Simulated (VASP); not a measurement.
Runs of VASP 6.6.1 on GdIn3. It takes space group Pm-3m (No. 221, cubic). The conventional cell has a = 4.639 Å, b = 4.639 Å, c = 4.639 Å, α = 90.00°, β = 90.00°, γ = 90.00°. Around Gd (site symmetry m-3m) lie 12 In at 3.28 Å. Around In (site symmetry 4/mmm) lie 4 Gd at 3.28 Å and 8 In at 3.28 Å. The cell comes from a database or a generator and needn't be the stable form of this composition.

```tsv
level	gap on the mesh (eV)	pressure (GPa)	moment (μB)	relaxed volume (Å³/atom)
revPBE	none	0.0	6.92	26.24
LDA	none	0.0	6.88	(b)
PBEsol	none	0.0	6.90	23.96
RPBE	none	0.0	(a)	26.55
```

Alike in all rows: task relaxation of cell and atoms; potentials or basis VASP PAW PBE potentials, release 64 (Gd, In_d); spin collinear, ferromagnetic start; cell relaxed; k mesh 5 × 5 × 5; cutoff (eV) 600; smearing fermi-dirac 0.05 eV.

Question: Estimate the missing entries.

Answer: (a) 6.93; (b) 23.15.

Caveats: the PAW data sets were made with another functional, which shifts forces and pressure a little; spin-orbit coupling is left out, which moves the levels of the heavy elements; without U or exact exchange the f levels are misplaced, which can shift volumes.

A k mesh can miss the band edges, and the runs leave out spin-orbit coupling on Gd, In.

A gap of «none» marks a metal or a gap under the smearing width.

Runs at the PBE level aren't shown here.

Wall time of the runs with 4 atoms in the input: LDA cell relaxation, 10 min; PBEsol cell relaxation, 15 min; RPBE cell relaxation, 16 min; revPBE cell relaxation, 17 min. They ran on one MPI rank of Intel Xeon 6975P-C (Granite Rapids). Launch command: `mpirun -np 1 vasp_std > vasp.out`. The times give a sense of scale, and aren't a controlled comparison. The hosts were shared, so the times are rough.
